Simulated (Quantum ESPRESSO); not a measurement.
# CuF2 (I4/mmm) in Quantum ESPRESSO: equation of state, part 2 of 2

Quantum ESPRESSO 7.5. Earlier steps stand in the parts before.

### 4 Single point, PBEsol, 27.16 Å³/atom

Input file pw.in:

```
&CONTROL
  calculation = 'scf'
  prefix = 'pwscf'
  outdir = './tmp'
  pseudo_dir = './pseudo'
  tprnfor = .true.
  tstress = .true.
  disk_io = 'nowf'
/
&SYSTEM
  ibrav = 0
  nat = 3
  ntyp = 2
  ecutwfc = 56
  ecutrho = 448
  nbnd = 24
  occupations = 'smearing'
  smearing = 'fd'
  degauss = 0.00367493
/
&ELECTRONS
  conv_thr = 6d-10
  electron_maxstep = 120
  mixing_beta = 0.5
/
ATOMIC_SPECIES
Cu    63.5460 cu_pbesol_v1.2.uspp.F.UPF
F     18.9984 f_pbesol_v1.4.uspp.F.UPF
CELL_PARAMETERS angstrom
  -1.8538724548    1.8538724548    5.9268832766
   1.8538724548   -1.8538724548    5.9268832766
   1.8538724548    1.8538724548   -5.9268832766
ATOMIC_POSITIONS crystal
Cu     0.0000000000    0.0000000000    0.0000000000
F      0.0000000000    0.5000000000    0.5000000000
F      0.5000000000    0.0000000000    0.5000000000
K_POINTS automatic
10 10 10 0 0 0
```

Run with:

```
OMP_NUM_THREADS=1 mpirun -n 2 pw.x -nk 2 -in pw.in > pw.out
```

Results (log left out):

- Free energy: -6809.9399 eV
- Pressure: -0.3 GPa
- Band gap on the k mesh: none (metal or under the smearing width)

Caveat: an odd number of electrons without spin polarisation forces a metal; a magnetic or distorted state may lie lower; the run has no spin polarisation; semilocal functionals often make such compounds metallic where correlation or magnetic order opens a gap, which also shifts bond lengths.

### 5 Single point, PBEsol, 27.71 Å³/atom

pw.in: that of step 4 with these lines changed.

```diff
@@ -29,5 +29,5 @@
 CELL_PARAMETERS angstrom
-  -1.8538724548    1.8538724548    5.9268832766
-   1.8538724548   -1.8538724548    5.9268832766
-   1.8538724548    1.8538724548   -5.9268832766
+  -1.8663990000    1.8663990000    5.9669310000
+   1.8663990000   -1.8663990000    5.9669310000
+   1.8663990000    1.8663990000   -5.9669310000
 ATOMIC_POSITIONS crystal
```

Run with:

```
OMP_NUM_THREADS=1 mpirun -n 2 pw.x -nk 2 -in pw.in > pw.out
```

Results (log left out):

| Quantity | Value |
| --- | --- |
| Free energy | -6809.9337 eV |
| Pressure | -1.1 GPa |
| Band gap on the k mesh | none (metal or under the smearing width) |

Caveat: an odd number of electrons without spin polarisation forces a metal; a magnetic or distorted state may lie lower; the run has no spin polarisation; semilocal functionals often make such compounds metallic where correlation or magnetic order opens a gap, which also shifts bond lengths.

### 6 Single point, PBEsol, 28.27 Å³/atom

pw.in: that of step 5 with these lines changed.

```diff
@@ -29,5 +29,5 @@
 CELL_PARAMETERS angstrom
-  -1.8663990000    1.8663990000    5.9669310000
-   1.8663990000   -1.8663990000    5.9669310000
-   1.8663990000    1.8663990000   -5.9669310000
+  -1.8787596185    1.8787596185    6.0064482510
+   1.8787596185   -1.8787596185    6.0064482510
+   1.8787596185    1.8787596185   -6.0064482510
 ATOMIC_POSITIONS crystal
```

Potentials or basis: GBRV 1.5 PBEsol.

Run with:

```
OMP_NUM_THREADS=1 mpirun -n 2 pw.x -nk 2 -in pw.in > pw.out
```

Results (log left out):

```
Free energy            : -6809.9189 eV
Pressure               : -1.9 GPa
Band gap on the k mesh : none (metal or under the smearing width)
```

Caveat: an odd number of electrons without spin polarisation forces a metal; a magnetic or distorted state may lie lower; the run has no spin polarisation; semilocal functionals often make such compounds metallic where correlation or magnetic order opens a gap, which also shifts bond lengths.

### 7 Single point, PBEsol, 28.82 Å³/atom

pw.in: that of step 6 with these lines changed.

```diff
@@ -29,5 +29,5 @@
 CELL_PARAMETERS angstrom
-  -1.8787596185    1.8787596185    6.0064482510
-   1.8787596185   -1.8787596185    6.0064482510
-   1.8787596185    1.8787596185   -6.0064482510
+  -1.8909596981    1.8909596981    6.0454522546
+   1.8909596981   -1.8909596981    6.0454522546
+   1.8909596981    1.8909596981   -6.0454522546
 ATOMIC_POSITIONS crystal
```

Potentials or basis: GBRV 1.5 PBEsol.

Run with:

```
OMP_NUM_THREADS=1 mpirun -n 2 pw.x -nk 2 -in pw.in > pw.out
```

pw.out:

```text
This program is part of the open-source Quantum ESPRESSO suite
     for quantum simulation of materials; please cite
         "P. Giannozzi et al., J. Phys.:Condens. Matter 21 395502 (2009);
         "P. Giannozzi et al., J. Phys.:Condens. Matter 29 465901 (2017);
         "P. Giannozzi et al., J. Chem. Phys. 152 154105 (2020);
     in publications or presentations arising from this work. More details at

     Message from routine setup:
     using ibrav=0 with symmetry is DISCOURAGED, use correct ibrav instead

     K-points division:     npool     =       2
     Subspace diagonalization in iterative solution of the eigenvalue problem:
     a serial algorithm will be used

     G-vector sticks info
     --------------------
     sticks:   dense  smooth     PW     G-vecs:    dense   smooth      PW
     Sum        4111    2063    709                93393    32983    6579

     Using Slab Decomposition

     bravais-lattice index     =            0
     lattice parameter (alat)  =      12.4921  a.u.
     unit-cell volume          =     583.5122 (a.u.)^3
     number of atoms/cell      =            3
     number of atomic types    =            2
     number of electrons       =        33.00
     number of Kohn-Sham states=           24
     kinetic-energy cutoff     =      56.0000  Ry
     charge density cutoff     =     448.0000  Ry
     scf convergence threshold =      6.0E-10
     mixing beta               =       0.5000
     number of iterations used =            8  plain     mixing
     Exchange-correlation= SLA  PW   PSX  PSC
[... 49 lines left out ...]
         1        Cu     tau(   1) = (   0.0000000   0.0000000   0.0000000  )
         2        F      tau(   2) = (   0.2860532   0.0000000   0.0000000  )
         3        F      tau(   3) = (   0.0000000   0.2860532   0.0000000  )

     number of k points=   102  Fermi-Dirac smearing, width (Ry)=  0.0037

     Number of k-points >= 100: set verbosity='high' to print them.

     Dense  grid:    93393 G-vectors     FFT dimensions: (  90,  90,  90)

     Smooth grid:    32983 G-vectors     FFT dimensions: (  60,  60,  60)

     Initial potential from superposition of free atoms

     starting charge      32.0000, renormalised to      33.0000
     Starting wfcs are   21 randomized atomic wfcs +    3 random wfcs

     Self-consistent Calculation

     iteration #  1     ecut=    56.00 Ry     beta= 0.50
     Davidson diagonalization with overlap
     ethr =  1.00E-02,  avg # of iterations =  5.9

     total energy              =    -500.28213261 Ry
     estimated scf accuracy    <       0.52024508 Ry
[... 57 lines left out ...]
     iteration # 10     ecut=    56.00 Ry     beta= 0.50
     Davidson diagonalization with overlap
     ethr =  4.33E-11,  avg # of iterations =  2.5

     End of self-consistent calculation

     Number of k-points >= 100: set verbosity='high' to print the bands.

     the Fermi energy is    -1.8402 ev

!    total energy              =    -500.51814577 Ry
     estimated scf accuracy    <          2.3E-10 Ry
     smearing contrib. (-TS)   =      -0.00068957 Ry
     internal energy E=F+TS    =    -500.51745620 Ry

     The total energy is F=E-TS. E is the sum of the following terms:
     one-electron contribution =    -694.54179735 Ry
     hartree contribution      =     353.24745654 Ry
     xc contribution           =     -56.59475008 Ry
     ewald contribution        =    -102.62836531 Ry

     convergence has been achieved in  10 iterations

     Forces acting on atoms (cartesian axes, Ry/au):

     atom    1 type  1   force =     0.00000000    0.00000000    0.00000000
     atom    2 type  2   force =    -0.00000000   -0.00000000    0.00000000
     atom    3 type  2   force =     0.00000000    0.00000000    0.00000000

     Total force =     0.000000     Total SCF correction =     0.000000

     Computing stress (Cartesian axis) and pressure

          total   stress  (Ry/bohr**3)                   (kbar)     P=      -26.01
  -0.00026192  -0.00000000   0.00000000          -38.53       -0.00        0.00
   0.00000000  -0.00026192  -0.00000000            0.00      -38.53       -0.00
   0.00000000  -0.00000000  -0.00000661            0.00       -0.00       -0.97

=------------------------------------------------------------------------------=
   JOB DONE.
=------------------------------------------------------------------------------=
```

Hardware: 2 MPI ranks of Arm Neoverse V2, shared host.

What came out:

```
Free energy            : -6809.8963 eV
Pressure               : -2.6 GPa
Band gap on the k mesh : none (metal or under the smearing width)
```

Caveat: an odd number of electrons without spin polarisation forces a metal; a magnetic or distorted state may lie lower; the run has no spin polarisation; semilocal functionals often make such compounds metallic where correlation or magnetic order opens a gap, which also shifts bond lengths.

### 8 Single point, PBEsol, 29.38 Å³/atom

pw.in: that of step 7 with these lines changed.

```diff
@@ -29,5 +29,5 @@
 CELL_PARAMETERS angstrom
-  -1.8909596981    1.8909596981    6.0454522546
-   1.8909596981   -1.8909596981    6.0454522546
-   1.8909596981    1.8909596981   -6.0454522546
+  -1.9030043522    1.9030043522    6.0839593581
+   1.9030043522   -1.9030043522    6.0839593581
+   1.9030043522    1.9030043522   -6.0839593581
 ATOMIC_POSITIONS crystal
```

Run with:

```
OMP_NUM_THREADS=1 mpirun -n 2 pw.x -nk 2 -in pw.in > pw.out
```

Results (log left out):

```
Free energy            : -6809.8670 eV
Pressure               : -3.2 GPa
Band gap on the k mesh : none (metal or under the smearing width)
```

Caveat: an odd number of electrons without spin polarisation forces a metal; a magnetic or distorted state may lie lower; the run has no spin polarisation; semilocal functionals often make such compounds metallic where correlation or magnetic order opens a gap, which also shifts bond lengths.

### 9 Equation of state, PBEsol

Potentials or basis: GBRV 1.5 PBEsol.

This step only gathers the single runs of the series.

Results:

| Property | Result |
| --- | --- |
| Equilibrium volume | 27.07 Å³/atom |
| Bulk modulus at fixed shape and positions | 47 GPa |
| Pressure derivative of the bulk modulus | 4.8 |

Energy against volume, from the lowest point:
| volume (Å³/atom) | energy (meV/atom) |
| --- | --- |
| 26.051 | 6.01 |
| 26.605 | 1.18 |
| 27.160 | 0.00 |
| 27.714 | 2.07 |
| 28.268 | 7.02 |
| 28.823 | 14.55 |
| 29.377 | 24.32 |

Caveat: the cell was scaled at fixed shape and fractional positions, which overstates the stiffness of a crystal with free parameters, most of all of layers and chains; the run has no spin polarisation.
